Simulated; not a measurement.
# Ti2O: the effect of exact exchange

The system is Ti2O.

```
Ti O
1.0
     2.91940    0.00000    0.00000
    -1.45970    2.52827    0.00000
     0.00000    0.00000    4.71300
Ti O
2 1
Direct
  0.33333 0.66667 0.72126
  0.66667 0.33333 0.27874
  0.00000 0.00000 0.00000
```

Alike in all runs:

| Property | Result |
| --- | --- |
| Program | unnamed code |
| Task | single point |
| Functional | HSE06 form with a typed share of exact exchange |
| Potentials or basis | built-in PAW |
| Cutoff | 420 eV (not typed: the program's choice for these potentials) |
| k mesh | 5 × 5 × 3 |
| Occupations | fermi-dirac, width 0.05 eV |
| Spin | no spin polarisation |

Task: One run gave: pressure 8.4 GPa; largest force 0.95 eV/Å. Which exact exchange did it use?
A. 0.2
B. 0.05
C. 0.15
D. 0.1

Result: C.

| exact exchange | pressure (GPa) | largest force (eV/Å) |
| --- | --- | --- |
| 0.05 | 10.8 | 1.04 |
| 0.1 | 9.6 | 1.00 |
| 0.15 | 8.4 | 0.95 |
| 0.2 | 7.2 | 0.90 |

Caveats: all runs use coarse meshes; the PAW data sets come from PBE, with cores solved anew for the run's functional, which leaves a small shift of forces and pressure; the thresholds are loose for stress; forces of over 1 eV/Å show positions far from the minimum, so gaps and moduli don't describe the material at rest (some runs).

Timing: 4 timed runs behind this (inputs of 3 atoms) took 11 to 13 s of wall time each, on 2 threads of Arm Neoverse V1. Launch command: `dft run input.yaml --threads 2 --pin off --max-ram 5632MiB --backend cpu --events-out ev --progress --plain --runs-dir out`. The hosts were shared, so the times are rough. The program was a development build.
